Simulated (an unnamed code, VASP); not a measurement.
**One calculation of BaO2, two programs**

```xyz
3
Lattice="-1.9008 1.9008 3.3893 1.9008 -1.9008 3.3893 1.9008 1.9008 -3.3893" Properties=species:S:1:pos:R:3 pbc="T T T"
Ba    0.0000    0.0000    0.0000
O     0.0000    0.0000    4.1302
O     0.0000    0.0000    2.6484
```

Alike in both runs: task relaxation of cell and atoms; functional BLYP; k mesh 10 × 10 × 10; occupations fermi-dirac, width 0.05 eV; no spin polarisation.

|  | VASP | unnamed code |
| --- | --- | --- |
| version | VASP 6.6.1 | unnamed code |
| potentials or method | VASP PAW PBE potentials, release 64 (Ba_sv, O) | unnamed-code PAW |
| plane-wave cutoff (eV) | 600 | 420 |
| valence electrons in the cell | 22 | 22 |

The unnamed code gave:

| Quantity | Value |
| --- | --- |
| gap on the k mesh at the Fermi level, each at its own relaxed structure (eV) | 2.57 |
| relaxed volume (Å³/atom) | 17.79 |
| relaxed cell length with the largest relative difference (Å) | 4.470 |
| energy change over the relaxation (meV/atom) | -30 |

Q: Estimate VASP's values.

A: gap on the k mesh at the Fermi level, each at its own relaxed structure (eV): 2.51; relaxed volume (Å³/atom): 18.15; relaxed cell length with the largest relative difference (Å): 4.501; energy change over the relaxation (meV/atom): -49.

One of these differences is far larger than is usual between the two programs; its cause wasn't traced.

Caveats: spin-orbit coupling is left out, which moves the levels of the heavy elements; the PAW data sets were made with another functional, which shifts forces and pressure a little (VASP); the volume moved by +11 % from the deposited cell, more than functionals usually miss (VASP); the plane-wave basis is chosen anew once the cell has moved, so the energies of steps on either side of that aren't comparable (unnamed code); the pressure holds a Pulay correction of +0.6 GPa for the finite cutoff (unnamed code); the PAW data sets come from PBE, with cores solved anew for the run's functional, which leaves a small shift of forces and pressure (unnamed code). A k mesh can miss the band edges. BLYP gives volumes clearly too large for solids.

How long it took:

- unnamed code: 32 s of wall time on 1 thread of an Intel Xeon at 2.3 GHz, started by `dft run input.yaml --threads 1 --pin off --max-ram 3584MiB --backend cpu --events-out ev --progress --plain --runs-dir out`.

Each run was timed once on a shared host, so it is rough. The unnamed code's time covers its whole relaxation, of 9 steps. The unnamed code was a development build. These times show the scale of the cost.
